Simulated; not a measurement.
BaF₂, DFT, LDA, all-electron LAPW, scalar-relativistic, run on 1 thread of Arm Neoverse V2 on a shared host.

The geometry is COD entry 9009004, unchecked; take it as a test cell. The listed cell was then made from it by scaling, straining or moving an atom.

Command: `dft run input.yaml --threads 1 --pin off --max-ram 4096MiB --backend cpu --events-out ev --progress --plain --runs-dir out`

```yaml
crystal:
  lattice:
    - [-0.062001, 3.0690495, 3.0690495]
    - [3.0690495, -0.062001, 3.0690495]
    - [3.0690495, 3.0690495, -0.062001]
  atoms:
    - { symbol: Ba, position: [0.0, 0.0, 0.0] }
    - { symbol: F, position: [0.25, 0.25, 0.25] }
    - { symbol: F, position: [0.75, 0.75, 0.75] }
kpoints:
  mp_grid: { grid: [8, 8, 8] }
  band_path:
    path:
      - [0.0, 0.0, 0.0]
      - [0.5, 0.5, 0.5]
      - [0.2551801333, 0.5, 0.7448198667]
      - [-0.2551801333, 0.2551801333, 0.5]
      - [0.0, 0.0, 0.5]
      - [0.0, 0.0, 0.0]
      - [-0.3775900666, 0.0, 0.3775900666]
      - [0.0, 0.3775900666, 0.6224099334]
      - [0.0, 0.5, 0.5]
    npoints: 5
scf:
  occupations: { method: fermi_dirac, width: 0.01 }
hamiltonian:
  xc: lda
  pseudopotentials: { kind: all_electron, lapw: { basis_error: 0.001 } }
output:
  forces: true
  stress: true
  eigenvalues: true
```

Q: How large is the problem that the program sets up?

A: 65 irreducible k-points, 447 plane waves at Γ, 26 bands.

Q: Estimate the wall time and the peak memory.

A: 21 s of wall time for 8 SCF iterations, with a peak of 0.38 GiB. Times on shared machines scatter by tens of per cent.
